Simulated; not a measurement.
Sensitivity of the gradients in LiYB4H16 to the input

This input was run with an electronic-structure code:

```yaml
crystal:
  lattice:
    - [6.12731489, 0.0, 0.0]
    - [0.0, 6.12731489, 0.0]
    - [0.0, 0.0, 12.21268945]
  atoms:
    - { symbol: Li, position: [0.0, 0.0, 0.75] }
    - { symbol: Li, position: [0.0, 0.0, 0.25] }
    - { symbol: "Y", position: [0.5, 0.5, 0.75] }
    - { symbol: "Y", position: [0.5, 0.5, 0.25] }
    - { symbol: B, position: [0.74265751, 0.74720123, 0.85538279] }
    - { symbol: B, position: [0.25734249, 0.25279877, 0.85538279] }
    - { symbol: B, position: [0.74265751, 0.25279877, 0.64461721] }
    - { symbol: B, position: [0.25734249, 0.74720123, 0.64461721] }
    - { symbol: B, position: [0.74720123, 0.25734249, 0.14461721] }
    - { symbol: B, position: [0.25279877, 0.74265751, 0.14461721] }
    - { symbol: B, position: [0.25279877, 0.25734249, 0.35538279] }
    - { symbol: B, position: [0.74720123, 0.74265751, 0.35538279] }
    - { symbol: H, position: [0.554688, 0.81871989, 0.84705561] }
    - { symbol: H, position: [0.445312, 0.18128011, 0.84705561] }
    - { symbol: H, position: [0.554688, 0.18128011, 0.65294439] }
    - { symbol: H, position: [0.445312, 0.81871989, 0.65294439] }
    - { symbol: H, position: [0.81871989, 0.445312, 0.15294439] }
    - { symbol: H, position: [0.18128011, 0.554688, 0.15294439] }
    - { symbol: H, position: [0.18128011, 0.445312, 0.34705561] }
    - { symbol: H, position: [0.81871989, 0.554688, 0.34705561] }
    - { symbol: H, position: [0.81032383, 0.71585748, 0.76048784] }
    - { symbol: H, position: [0.18967617, 0.28414252, 0.76048784] }
    - { symbol: H, position: [0.81032383, 0.28414252, 0.73951216] }
    - { symbol: H, position: [0.18967617, 0.71585748, 0.73951216] }
    - { symbol: H, position: [0.71585748, 0.18967617, 0.23951216] }
    - { symbol: H, position: [0.28414252, 0.81032383, 0.23951216] }
    - { symbol: H, position: [0.28414252, 0.18967617, 0.26048784] }
    - { symbol: H, position: [0.71585748, 0.81032383, 0.26048784] }
    - { symbol: H, position: [0.73485215, 0.56402206, 0.8982573] }
    - { symbol: H, position: [0.26514785, 0.43597794, 0.8982573] }
    - { symbol: H, position: [0.73485215, 0.43597794, 0.6017427] }
    - { symbol: H, position: [0.26514785, 0.56402206, 0.6017427] }
    - { symbol: H, position: [0.56402206, 0.26514785, 0.1017427] }
    - { symbol: H, position: [0.43597794, 0.73485215, 0.1017427] }
    - { symbol: H, position: [0.43597794, 0.26514785, 0.3982573] }
    - { symbol: H, position: [0.56402206, 0.73485215, 0.3982573] }
    - { symbol: H, position: [0.85820842, 0.87069688, 0.90587975] }
    - { symbol: H, position: [0.14179158, 0.12930312, 0.90587975] }
    - { symbol: H, position: [0.85820842, 0.12930312, 0.59412025] }
    - { symbol: H, position: [0.14179158, 0.87069688, 0.59412025] }
    - { symbol: H, position: [0.87069688, 0.14179158, 0.09412025] }
    - { symbol: H, position: [0.12930312, 0.85820842, 0.09412025] }
    - { symbol: H, position: [0.12930312, 0.14179158, 0.40587975] }
    - { symbol: H, position: [0.87069688, 0.85820842, 0.40587975] }
kpoints:
  mp_grid: { grid: [5, 5, 3] }
scf:
  occupations: { method: fermi_dirac, width: 0.001 }
hamiltonian:
  xc: revpbe
  pseudopotentials: { kind: paw }
output:
  forces: true
  stress: true
  populations: true
  efg:
    quadrupole_moments_barn: { Li: -0.0401, B: 0.04059, H: 0.00285783 }
    contact_densities: true
  write_density: true
  write_potential: true
  elf: true
  volumetric_format: npy
```

```sh
dft run input.yaml --threads 1 --pin off --max-ram 2560MiB --backend cpu --events-out ev --progress --plain --runs-dir out
```

It converged. Of its output the block on the nuclei alone is shown, without the SCF iterations, energies, forces and stress (one atom of each set):

```
--- PAW observables at the nuclei: V_zz in 10²¹ V/m², potentials from the cell's mean, atoms counted from 1 ---
  atom   1  Li V_zz =    -0.046123   η = 0.9501   by run symmetry: allowed   C_q = +0.0447 MHz
            electrostatic potential = -161.241113 V   contact ρ = 94.665978 e/Å³
  atom   3  Y  V_zz =    +3.201241   η = 0.8156   by run symmetry: allowed
            electrostatic potential = -5703.966093 V   contact ρ = 444080.024575 e/Å³
  atom   5  B  V_zz =    -0.730018   η = 0.6341   by run symmetry: allowed   C_q = -0.7165 MHz
            electrostatic potential = -318.149731 V   contact ρ = 487.447982 e/Å³
  atom  13  H  V_zz =    +1.596904   η = 0.1911   by run symmetry: allowed   C_q = +0.1103 MHz
            electrostatic potential = -36.247091 V   contact ρ = 3.149880 e/Å³
  atom  21  H  V_zz =    +1.494613   η = 0.3257   by run symmetry: allowed   C_q = +0.1033 MHz
            electrostatic potential = -35.879792 V   contact ρ = 3.176122 e/Å³
  atom  29  H  V_zz =    +1.595636   η = 0.1737   by run symmetry: allowed   C_q = +0.1103 MHz
            electrostatic potential = -36.158918 V   contact ρ = 3.121905 e/Å³
  atom  37  H  V_zz =    +1.892012   η = 0.0688   by run symmetry: allowed   C_q = +0.1307 MHz
            electrostatic potential = -36.562355 V   contact ρ = 3.155822 e/Å³
```

(1) Can these gradients be trusted, and how do they compare with a run on standard settings?

Results:

(1) They agree with the standard run. Against the standard input the change is `hamiltonian.xc`: pbe → revpbe; `scf.occupations.width`: 0.02 → 0.001. A site carries the number of its first atom; V_zz in 10²¹ V/m².

```json
{"site": "Li", "V_zz standard": "-0.044", "η standard": "0.94", "V_zz here": "-0.046", "η here": "0.95"}
{"site": "Y", "V_zz standard": "3.21", "η standard": "0.82", "V_zz here": "3.20", "η here": "0.82"}
{"site": "B", "V_zz standard": "-0.74", "η standard": "0.63", "V_zz here": "-0.73", "η here": "0.63"}
{"site": "H13", "V_zz standard": "1.59", "η standard": "0.19", "V_zz here": "1.60", "η here": "0.19"}
{"site": "H21", "V_zz standard": "1.49", "η standard": "0.32", "V_zz here": "1.49", "η here": "0.33"}
{"site": "H29", "V_zz standard": "1.59", "η standard": "0.17", "V_zz here": "1.60", "η here": "0.17"}
{"site": "H37", "V_zz standard": "1.89", "η standard": "0.07", "V_zz here": "1.89", "η here": "0.07"}
```

No V_zz moves by more than 0.01. In per cent, |V_zz| changes by 0 on Y, -1 on B, 0 on H (all sites that start above 0.5). The gap of 5.8 eV is far wider than the smearing, so the levels stay full or empty whatever the smearing's form; with a small gap this would fail. SCF iterations: 7 and 7.

On the reference run: Without spin–orbit coupling (the program notes it for Y) the gradients can shift by some per cent, and by up to a factor of two, as the program warns. The lattice is static: at room temperature BH₄ may turn and average the couplings of its hydrogen.

Timing: of two timed runs behind this (inputs of 44 atoms), the shorter took 75 s of wall time and the longer 82 s, on one thread of Arm Neoverse V1. The hosts were shared, and the program was a development build.
